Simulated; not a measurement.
**Cl on a S site in SnS$_{2}$**

Computed with DFT PBE+D3(BJ), scalar-relativistic, plane waves, PAW. Run with 420 eV cutoff, 2×2×2 k-mesh, Gaussian smearing of 0.01 eV, collinear spin in charge 0 alone.

Host crystal, relaxed:

```xyz
6
Lattice="3.6685 0.0000 0.0000 -1.8343 3.1770 0.0000 0.0000 0.0000 11.6527" Properties=species:S:1:pos:R:3 pbc="T T T"
Sn    0.0000    2.1180    7.2839
Sn    1.8343    1.0590    1.4575
S     1.8343    1.0590    8.7614
S     0.0000    2.1180    2.9351
S     0.0000    0.0000   -0.0228
S     0.0000    0.0000    5.8035
```

Supercell of 42 atoms, rows in host cell vectors: 1 3 0; -3 -2 0; 0 0 1. Atoms relax at the host's cell, keeping the symmetry that the supercell leaves at the site. The cell is small, so energies carry finite-size errors of tenths of an eV. The host's Kohn–Sham gap is 1.07 eV. Atoms are taken from and returned to the elements' standard states. Charged cells are corrected for image charges with the computed static dielectric tensor (mean 15.0) and aligned with the host's potential at far atoms (alignment terms reach 0.14 eV; the program doubts the alignment in some charges, where it is up to 0.14 eV). No band-filling term is added, and the Fermi level counts from the host's valence band top.

Defect: Cl on a S site set at (0.667, 0.333, 0.752) of the host cell. Before relaxation its nearest neighbours are 3 Sn at 2.58 Å.

```tsv
charge	E_f at the valence band top (eV)	over the neutral state (eV)	moment (μB)	largest move (Å)	atoms near the site
+1	-1.53	-0.95	0.00	0.15	3 Sn at 2.75 Å
0	-0.58	0.00	0.20	0.15	3 Sn at 2.76 Å
-1	0.80	1.38	0.00	0.15	3 Sn at 2.77 Å
```

Among the charges computed the stable one is +1 at the valence band top, changing to 0 at 0.95 eV. In charge -1 the extra carrier would gain by moving to a band edge of the host, so it isn't bound in the gap. In charge 0, -1 the cell has partly filled bands: a level of the defect may be part filled, the carrier may sit in the host's bands, or levels may cross between the k points, so transitions that involve it are doubtful. Other sites of the defect weren't tried. Fractional moments come from partly filled bands of the small cell.

Wall time of the runs with 42 atoms in the input, where recorded: PBE+D3(BJ) single point, 17 s on 4 threads of Arm Neoverse V2; PBE+D3(BJ) relaxation (3 runs), 38 s to 2.3 min each on 4 threads of Intel Xeon 6975P-C (Granite Rapids). Launch command of the longest: `dft run input.yaml --threads 4 --pin off --max-ram 10240MiB --backend cpu --events-out ev --progress --plain --runs-dir out`. This isn't a like-for-like benchmark. The machines were shared, and the program was a development build.
